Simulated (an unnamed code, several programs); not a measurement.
CsCaH3 (Pm-3m) from a database structure, relaxed with r2SCAN in the unnamed code (plane waves, PAW): the symmetry is Pm-3m (No. 221, cubic); conventional cell a = 4.604 Å, 19.52 Å³ an atom. Cs is surrounded by 12 H at 3.26 Å; Ca is surrounded by 6 H at 2.30 Å; H is surrounded by 2 Ca at 2.30 Å and 4 Cs at 3.26 Å. The cell was then scaled with its shape and fractional coordinates held. No spin polarisation and no zero-point or thermal motion.

| V (Å³/atom) | E (meV/atom) |
| --- | --- |
| 18.350 | 5.87 |
| 19.521 | 0.00 |
| 20.107 | 1.36 |
| 20.692 | 5.07 |

Problem. Pass a cubic E = c₀ + c₁u + c₂u² + c₃u³, with u = V − 19.668 Å³, through these points.

Solution. c₀ = 0.10, c₁ = +1.244, c₂ = 3.850, c₃ = -0.3160 (meV and Å³).

Problem. Where is the minimum, and what bulk modulus follows?

Solution. dE/du = 0 at u = -0.158, so V₀ = 19.51 Å³. B = V₀ d²E/dV² = 19.51 × (2c₂ + 6c₃u) = 19.51 × 8.000 = 156 meV/Å³, and 1 meV/Å³ is 0.16022 GPa: 25 GPa. A third-order Birch-Murnaghan fit to all five points gives 19.51 Å³ and 25 GPa.

Problem. Predict the energy and the pressure at the withheld volume, 18.936 Å³.

Solution. With u = -0.732: E ≈ 1.38 meV and P = −dE/dV ≈ +0.79 GPa. The run gives 1.37 meV and, from its stress, +0.78 GPa.

Timing: 5 of the runs behind this (r2SCAN single point; inputs of 5 atoms) needed 2.2 s of wall time each, on 2 threads of Arm Neoverse V1. Launch command: `dft run input.yaml --threads 2 --pin off --max-ram 3686MiB --backend cpu --events-out ev --progress --plain --runs-dir out`. The hosts were shared, and the unnamed code was a development build.
